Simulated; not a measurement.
GdGa (Cmcm); second moment reversed; U = 6 eV on Gd f.

```xyz
4
Lattice="2.1272 -5.5381 0.0000 2.1272 5.5381 0.0000 0.0000 0.0000 4.1430" Properties=species:S:1:pos:R:3 pbc="T T T"
Gd    2.1272   -1.5957    3.1072
Gd    2.1272    1.5957    1.0357
Ga    2.1272   -4.7665    3.1072
Ga    2.1272    4.7665    1.0357
```

Geometry: a structure from the Materials Project; nothing is relaxed.

Functional, mesh and filling: PBE, 6×6×6 k mesh, Fermi–Dirac smearing of 0.05 eV. PAW means the program on its default frozen-core files. Site moments are integrated in spheres about the atoms. Start moments (μB): Gd1 7, Gd2 -7. DFT+U (Dudarev's form): U = 6.0 eV on Gd f.

The self-consistent cycle went as follows.

| iteration | Harris–Foulkes energy less the last (meV) | density residual (eV) | M (μB) | ∫|m| (μB) |
| --- | --- | --- | --- | --- |
| 1 | 1730.362 | 3.7e+00 | 0.0000 | 14.3593 |
| 2 | 917.461 | 2.2e+00 | 0.0000 | 14.4406 |
| 3 | -102.381 | 2.3e-01 | 0.0000 | 14.6088 |
| 4 | 27.417 | 1.7e-02 | 0.0000 | 14.6539 |
| 5 | -2.369 | 6.6e-03 | 0.0000 | 14.6725 |
| 6 | 0.445 | 6.8e-04 | 0.0000 | 14.6840 |
| 7 | -0.030 | 2.6e-04 | 0.0000 | 14.6933 |
| 8 | 0.002 | 1.4e-05 | 0.0000 | 14.6931 |
| 9 | 0.001 | 1.4e-06 | 0.0000 | 14.6939 |
| 10 | 0.000 | 4.1e-08 | 0.0000 | 14.6940 |
| 11 | 0.000 | 5.0e-09 | 0.0000 | 14.6940 |

Site moments (μB): Gd1 7.14, Gd2 -7.14, Ga3 0.00, Ga4 0.00. Cell moment 0.00 μB.

The program warned that a lower magnetic state may exist. Spin–orbit coupling is left out although heavy atoms are present. With open f shells a run can end in a state that isn't the lowest. The state reached may lie above the lowest one, so it isn't offered as the ground state. These are results for the start and cell typed. The real compound can order otherwise, in a larger cell, or not at all, since semilocal functionals without spin fluctuations often overstate magnetism; near a collapse of the moment, mesh and smearing move it by tens of per cent.

Time and hardware: the run behind this (4 atoms in its input) took 39 s of wall time on 2 threads of Arm Neoverse V2, with a peak memory of 0.74 GiB. Launch command: `dft run input.yaml --threads 2 --pin off --max-ram 6144MiB --backend cpu --events-out ev --progress --plain --runs-dir out`. The host was shared, so the time is rough. The program was a development build.
